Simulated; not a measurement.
Cr: band structure with r2SCAN

Crystal: Cr.

```xyz
1
Lattice="-1.4844 1.4844 1.4844 1.4844 -1.4844 1.4844 1.4844 1.4844 -1.4844" Properties=species:S:1:pos:R:3 pbc="T T T"
Cr    0.0000    0.0000    0.0000
```

```yaml
Program: an electronic-structure code
Task: band structure
Functional: r2SCAN
Potentials_or_basis: all-electron LAPW, scalar-relativistic
Cutoff: 281 eV (chosen from the basis error)
Basis_error_allowed: 0.001 eV/atom
k_mesh: 12 × 12 × 12
Occupations: fermi-dirac, width 0.05 eV
Spin: collinear spin, ferromagnetic start
Starting_moments: "[3.0] μB"
```

```yaml
Pressure: -29.7 GPa
Band_gap_along_the_path: none (metal or under the smearing width)
Net_moment: 0.00 μB per cell
Absolute_moment: 0.00 μB per cell
```

Levels at the corners of the path, in eV from the Fermi level:
Spin up:
```tsv
point	band 5	band 6	band 7	band 8	band 9	band 10
Γ	-7.84	-0.74	-0.74	-0.74	1.36	1.36
H	-3.55	-3.55	2.17	2.17	2.17	10.00
N	-3.96	-2.11	0.76	1.25	1.64	2.51
Γ	-7.84	-0.74	-0.74	-0.74	1.36	1.36
P	-2.13	-2.13	-2.13	1.69	1.69	9.48
H	-3.55	-3.55	2.17	2.17	2.17	10.00
```
Spin down:
```
point  band 5  band 6  band 7  band 8  band 9  band 10
    Γ   -7.84   -0.74   -0.74   -0.74    1.36     1.36
    H   -3.55   -3.55    2.17    2.17    2.17    10.00
    N   -3.96   -2.11    0.76    1.25    1.64     2.51
    Γ   -7.84   -0.74   -0.74   -0.74    1.36     1.36
    P   -2.13   -2.13   -2.13    1.69    1.69     9.48
    H   -3.55   -3.55    2.17    2.17    2.17    10.00
```

Wall time 16 s on 2 threads of Arm Neoverse V2 (shared host), peak memory 0.4 GiB.

Caveat: the starting moments collapsed, and a magnetic state may lie lower; the pressure on the cell as given is tens of GPa; the starting moments weren't kept.
